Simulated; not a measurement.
**MnSe: a sweep of one setting**

```
Mn Se
1.0
     0.00000    2.72400    2.72400
     2.72400    0.00000    2.72400
     2.72400    2.72400    0.00000
Mn Se
1 1
Direct
  0.00000 0.00000 0.00000
  0.50000 0.50000 0.50000
```

Atoms are numbered in the order listed.

Conventional cell: a = 5.448 Å, b = 5.448 Å, c = 5.448 Å, α = 90.00°, β = 90.00°, γ = 90.00°. Around Mn (atom 1) lie 6 Se at 2.72 Å. Around Se (atom 2) lie 6 Mn at 2.72 Å.

The cell is COD entry 9008676, as deposited and not checked against the literature; nothing was relaxed. It is an old determination, and later ones may differ.

Other magnetic orders may lie lower; this is the state that the run reached.

Level of theory: DFT, PBE, PAW with the program's default frozen-core files, scalar-relativistic.

Sampling and basis: a Γ-centred 10×10×10 k mesh, Fermi–Dirac smearing of 0.05 eV, cutoff 420 eV, spin-polarised from start moments Mn1 4 μB. One setting is then changed at a time.

```
         k mesh  free energy less the base's (meV/atom)  P (GPa)  moment (μB)
10×10×10 (base)                                     0.0    -1.41        4.745
          3×3×3                                     106    -1.93        4.552
          5×5×5                                    -0.5    -2.87        4.578
          8×8×8                                    -3.2    -1.94        4.691
       14×14×14                                       ?        ?        4.717
```

(1) Fill in "P (GPa)" for the row "14×14×14".

(2) What belongs in the row "14×14×14", column "free energy less the base's (meV/atom)"?

Results:

(1) -1.64.

(2) 1.5.

Time and hardware: 5 timed runs behind this (inputs of 2 atoms) took 3.8 to 21 s of wall time each (median 6.1 s), on one thread (processor not recorded). The program was a development build.
